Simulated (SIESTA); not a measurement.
Cu:

```
Cu
1.0
     0.00000    1.80750    1.80750
     1.80750    0.00000    1.80750
     1.80750    1.80750    0.00000
Cu
1
Cartesian
  0.0000 0.0000 0.0000
```

Program: SIESTA 5.4.2. Alike in all runs: task band structure; no spin polarisation; cell as given; k mesh 13 × 13 × 13; smearing fermi-dirac 0.05 eV; grid cutoff 800 Ry.

Question: Order these runs on this cell by their pressure, lowest first.
A. level PBEsol; potentials or basis PseudoDojo 0.4 standard (PBEsol files), DZP (energy shift 0.002 Ry); energy shift 0.002 Ry
B. level PBE; potentials or basis PseudoDojo 0.4 standard (PBE files), SZ (energy shift 0.002 Ry); energy shift 0.002 Ry
C. level PBE; potentials or basis SG15 1.2 (PBE files) or PseudoDojo by element, DZP (energy shift 0.002 Ry); energy shift 0.002 Ry
D. level PBE; potentials or basis PseudoDojo 0.4 standard (PBE files), TZDP (energy shift 0.01 Ry); energy shift 0.01 Ry

Answer: A (-7.8 GPa), D (-1.3 GPa), C (4.1 GPa), B (43.0 GPa).

Caveats: the basis of atomic orbitals isn't converged, which shifts pressures, moduli and gaps; semicore shells carry a single zeta, which can move pressures by several GPa and volumes by a few percent (some runs); the basis has no polarisation orbitals (some runs); the pressure on the cell as given is tens of GPa (some runs); short orbitals over semicore shells can move pressures by several GPa (some runs).

Wall-clock times: PBE band structure (3 runs), 6.2 to 28 s each; PBEsol band structure, 26 s. They ran on one thread of Arm Neoverse V1. Launch command of the longest: `siesta < Cu.fdf > Cu.out 2>&1`. This isn't a like-for-like benchmark. The hosts were shared with other jobs, which can slow a run.
